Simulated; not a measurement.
# Point defect: Cr on a Ga site in Ga₂O₃

Method: DFT PBE, scalar-relativistic, plane waves, PAW. Settings: 420 eV cutoff, 2×2×2 k-mesh, shifted by half a step, Gaussian smearing of 0.01 eV, collinear spin.

Host crystal, relaxed:

```cif
data_structure
_symmetry_space_group_name_H-M 'P 1'
_symmetry_Int_Tables_number 1
_cell_length_a 5.3987
_cell_length_b 5.3987
_cell_length_c 5.3987
_cell_angle_alpha 55.862
_cell_angle_beta 55.862
_cell_angle_gamma 55.862
_cell_volume 100.59
loop_
_atom_site_label
_atom_site_type_symbol
_atom_site_fract_x
_atom_site_fract_y
_atom_site_fract_z
_atom_site_occupancy
Ga1 Ga 0.85584 0.85584 0.85584 1
Ga2 Ga 0.64416 0.64416 0.64416 1
Ga3 Ga 0.14416 0.14416 0.14416 1
Ga4 Ga 0.35584 0.35584 0.35584 1
O1 O 0.75000 0.44687 0.05313 1
O2 O 0.44687 0.05313 0.75000 1
O3 O 0.05313 0.75000 0.44687 1
O4 O 0.25000 0.55313 0.94687 1
O5 O 0.94687 0.25000 0.55313 1
O6 O 0.55313 0.94687 0.25000 1
```

Supercell of 40 atoms, rows in host cell vectors: -1 1 1; 1 -1 1; 1 1 -1. Atoms relax at the host's cell, keeping the symmetry that the supercell leaves at the site. The cell is small, so energies carry finite-size errors of tenths of an eV. The host's Kohn–Sham gap is 2.40 eV.

Defect: Cr on a Ga site, charge +1.

Command:

```bash
dft run input.yaml --threads 4 --pin off --max-ram 10240MiB --backend cpu --events-out ev --progress --plain --runs-dir out
```

The input:

```yaml
crystal:
  lattice:
    - [-5.0576143778, -2.9200150225, 4.5408731719]
    - [5.0576143778, -2.9200150225, 4.5408731719]
    - [0.0, 5.8400300449, 4.5408731719]
  atoms:
    - { symbol: Cr, position: [0.8483817158, 0.8483817158, 0.8483817158], spin: 3.0 }
    - { symbol: Ga, position: [0.3553792591, 0.3556559576, 0.8562117628] }
    - { symbol: Ga, position: [0.3556559576, 0.8562117628, 0.3553792591] }
    - { symbol: Ga, position: [0.8562117628, 0.3553792591, 0.3556559576] }
    - { symbol: Ga, position: [0.64206692, 0.64206692, 0.64206692] }
    - { symbol: Ga, position: [0.1435827401, 0.1431922017, 0.6448050467] }
    - { symbol: Ga, position: [0.1431922017, 0.6448050467, 0.1435827401] }
    - { symbol: Ga, position: [0.6448050467, 0.1435827401, 0.1431922017] }
    - { symbol: Ga, position: [0.1439677478, 0.1439677478, 0.1439677478] }
    - { symbol: Ga, position: [0.645030816, 0.6446815216, 0.1449668634] }
    - { symbol: Ga, position: [0.6446815216, 0.1449668634, 0.645030816] }
    - { symbol: Ga, position: [0.1449668634, 0.645030816, 0.6446815216] }
    - { symbol: Ga, position: [0.3558351846, 0.3558351846, 0.3558351846] }
    - { symbol: Ga, position: [0.8569637013, 0.8557017099, 0.3542017937] }
    - { symbol: Ga, position: [0.8557017099, 0.3542017937, 0.8569637013] }
    - { symbol: Ga, position: [0.3542017937, 0.8569637013, 0.8557017099] }
    - { symbol: O, position: [0.2502177432, 0.4021574184, 0.5986909977] }
    - { symbol: O, position: [0.7510774724, 0.9015719044, 0.5987149297] }
    - { symbol: O, position: [0.7502430411, 0.4020324527, 0.0988325859] }
    - { symbol: O, position: [0.2506153718, 0.9018084621, 0.0990475574] }
    - { symbol: O, position: [0.4021574184, 0.5986909977, 0.2502177432] }
    - { symbol: O, position: [0.9018084621, 0.0990475574, 0.2506153718] }
    - { symbol: O, position: [0.9015719044, 0.5987149297, 0.7510774724] }
    - { symbol: O, position: [0.4020324527, 0.0988325859, 0.7502430411] }
    - { symbol: O, position: [0.5986909977, 0.2502177432, 0.4021574184] }
    - { symbol: O, position: [0.0988325859, 0.7502430411, 0.4020324527] }
    - { symbol: O, position: [0.0990475574, 0.2506153718, 0.9018084621] }
    - { symbol: O, position: [0.5987149297, 0.7510774724, 0.9015719044] }
    - { symbol: O, position: [0.7509558877, 0.5984085446, 0.4022163961] }
    - { symbol: O, position: [0.2499382224, 0.0986443291, 0.401883088] }
    - { symbol: O, position: [0.2511170717, 0.5988611009, 0.9015686896] }
    - { symbol: O, position: [0.7513883937, 0.0978338623, 0.9015495352] }
    - { symbol: O, position: [0.4022163961, 0.7509558877, 0.5984085446] }
    - { symbol: O, position: [0.9015686896, 0.2511170717, 0.5988611009] }
    - { symbol: O, position: [0.9015495352, 0.7513883937, 0.0978338623] }
    - { symbol: O, position: [0.401883088, 0.2499382224, 0.0986443291] }
    - { symbol: O, position: [0.5984085446, 0.4022163961, 0.7509558877] }
    - { symbol: O, position: [0.0978338623, 0.9015495352, 0.7513883937] }
    - { symbol: O, position: [0.0986443291, 0.401883088, 0.2499382224] }
    - { symbol: O, position: [0.5988611009, 0.9015686896, 0.2511170717] }
  host:
    lattice:
      - [2.5288071889, 1.4600075112, 4.5408731719]
      - [-2.5288071889, 1.4600075112, 4.5408731719]
      - [0.0, -2.9200150225, 4.5408731719]
    atoms:
      - { symbol: Ga, position: [0.8558438243, 0.8558438243, 0.8558438243] }
      - { symbol: Ga, position: [0.6441561757, 0.6441561757, 0.6441561757] }
      - { symbol: Ga, position: [0.1441561757, 0.1441561757, 0.1441561757] }
      - { symbol: Ga, position: [0.3558438243, 0.3558438243, 0.3558438243] }
      - { symbol: O, position: [0.75, 0.4468728988, 0.0531271012] }
      - { symbol: O, position: [0.4468728988, 0.0531271012, 0.75] }
      - { symbol: O, position: [0.0531271012, 0.75, 0.4468728988] }
      - { symbol: O, position: [0.25, 0.5531271012, 0.9468728988] }
      - { symbol: O, position: [0.9468728988, 0.25, 0.5531271012] }
      - { symbol: O, position: [0.5531271012, 0.9468728988, 0.25] }
total_charge: 1
basis:
  ecutwfc: 420
  xc_grid: 2
kpoints:
  mp_grid: { grid: [2, 2, 2], shift: [0.5, 0.5, 0.5] }
hamiltonian:
  xc: pbe
scf:
  occupations: { method: gaussian, width: 0.01 }
output:
  forces: true
  stress: false
  eigenvalues: true
  populations: true
  charged_corrections:
    defect_position: [0.85584382, 0.85584382, 0.85584382]
    epsilon: [[14.0125, 0.0, 0.0], [0.0, 14.0125, 0.0], [0.0, 0.0, 21.0933]]
magnetization:
  spin_polarized: true
relax:
  adjacent_minimum: "off"
  f_tol: 0.025
  max_steps: 45
```

From the output:

```
Warning: RAYON_NUM_THREADS=4 ignored (pool sized by the plan → 4); use --threads N
Crystal: 40 atoms, lattice volume = 402.366 Å³
Basis set: ecut = 420 eV, 7815 PW (Γ), exchange–correlation on 100×100×100 points (8 copies of the dense FFT grid, shifted against one another)
Bands: 218, of which v1, the nominal top of the filled ones, is band 176 counted from 1 (175 counted from 0)
Symmetry: 3 space group operations
Space group: R3 (ITA 146), of the structure as read, at distance tolerance 7.4e-5 Å
k-points: 2 of 8 (time reversal used)
relax step   1: F+E_penalty+E_count = -73763.87515052 eV  Δ(F+E_penalty+E_count) = +0.000e0 eV  max|allowed force component| = 1.339e0 eV/Å  Δτ_max = 0.0000 Å
relax step   2: F+E_penalty+E_count = -73764.12423779 eV  Δ(F+E_penalty+E_count) = -2.491e-1 eV  max|allowed force component| = 8.084e-1 eV/Å  Δτ_max = 0.0344 Å
relax step   3: F+E_penalty+E_count = -73764.24061651 eV  Δ(F+E_penalty+E_count) = -1.164e-1 eV  max|allowed force component| = 3.142e-1 eV/Å  Δτ_max = 0.0613 Å
relax step   4: F+E_penalty+E_count = -73764.25547319 eV  Δ(F+E_penalty+E_count) = -1.486e-2 eV  max|allowed force component| = 2.785e-1 eV/Å  Δτ_max = 0.0124 Å
relax step   5: F+E_penalty+E_count = -73764.26529676 eV  Δ(F+E_penalty+E_count) = -9.824e-3 eV  max|allowed force component| = 4.810e-2 eV/Å  Δτ_max = 0.0194 Å
relax step   6: F+E_penalty+E_count = -73764.26610760 eV  Δ(F+E_penalty+E_count) = -8.108e-4 eV  max|allowed force component| = 2.416e-2 eV/Å  Δτ_max = 0.0039 Å
SCF converged after 8 iterations
Free energy (F): -73764.266108 eV
E sigma→0 (E₀):  -73764.266108 eV
Fermi energy:    9.815693 eV
```

The relaxation gained 0.39 eV in 6 steps. Time: 41 s on 4 threads of AMD EPYC 9R45 96-Core Processor (Zen 5) (shared host), peak memory 2 GiB.